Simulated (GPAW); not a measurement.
Runs of GPAW 26.7.0 on InAs. Symmetry: P6_3mc, No. 186, hexagonal system. The conventional cell has a = 4.311 Å, b = 4.311 Å, c = 7.089 Å, α = 90.00°, β = 90.00°, γ = 120.00°. In (site symmetry 3m) has 4 As at 2.64 to 2.65 Å as nearest neighbours. As (site symmetry 3m) has 4 In at 2.64 to 2.65 Å as nearest neighbours. Measurements of this composition are mostly on another form, of space group No. 216.

| task | level | potentials or basis | cell | k mesh | maxiter | band path | band points | data set | optimizer | other keys | mesh quality | gap on the mesh (eV) | pressure (GPa) | largest force (eV/Å) |
| --- | --- | --- | --- | --- | --- | --- | --- | --- | --- | --- | --- | --- | --- | --- |
| band structure | LDA | JTH PAW 2.0, LDA, pw | as given | 5 × 5 × 3 | 150 | GMKGALHA,LM,KH | 80 | As jth, In jth | - | - | not flagged | - | (a) | (b) |
| relaxation of cell and atoms | mBEEF | GPAW PAW data sets (gpaw-data 1.2.1), pw | relaxed to 5 GPa | 5 × 5 × 3 | 150 | - | - | - | FIRE | - | not flagged | 0.48 | 5.1 | - |
| relaxation of cell and atoms | TPSS+D4 | GPAW PAW data sets (gpaw-data 1.2.1), pw | relaxed to 1 GPa | 5 × 5 × 3 | 150 | - | - | - | LBFGS | - | not flagged | 0.09 | 1.0 | 0.02 |
| single point | PBE | GPAW PAW data sets (gpaw-data 1.2.1), pw | as given | 4 × 4 × 2 | 100 | - | - | - | - | several, not listed | coarse | none | 2.1 | 0.06 |

Alike in all rows: no spin polarisation; cutoff (eV) 600; smearing fermi-dirac 0.05 eV.

**Question.** Estimate the missing entries.

**Answer.** (a) -2.2; (b) 0.01.

Caveats: some runs use coarse meshes; spin-orbit coupling is left out, which moves the levels of the heavy elements (some runs); this crystal is a semiconductor, whose small gap the functional closes, so the metal is an error of the method (some runs); the real-space grid changes only in steps as the cell moves (some runs); the PAW data sets were made with another functional, which shifts forces and pressure a little (some runs); the program truncates these outside data sets (some runs).

A k mesh can miss the band edges, and the runs leave out spin-orbit coupling on As, In.

A gap of «none» marks a metal or a gap under the smearing width.

The runs don't all hold the same shells in valence.

Wall times with 4 atoms in the input: PBE single point, 15 s; LDA band structure, 3.2 min; TPSS+D4 cell relaxation, 6.7 min; mBEEF cell relaxation, 22 min. They ran on one thread of Arm Neoverse V1 or Arm Neoverse V2. Each time covers all that its run computed. The hosts were shared with other jobs.
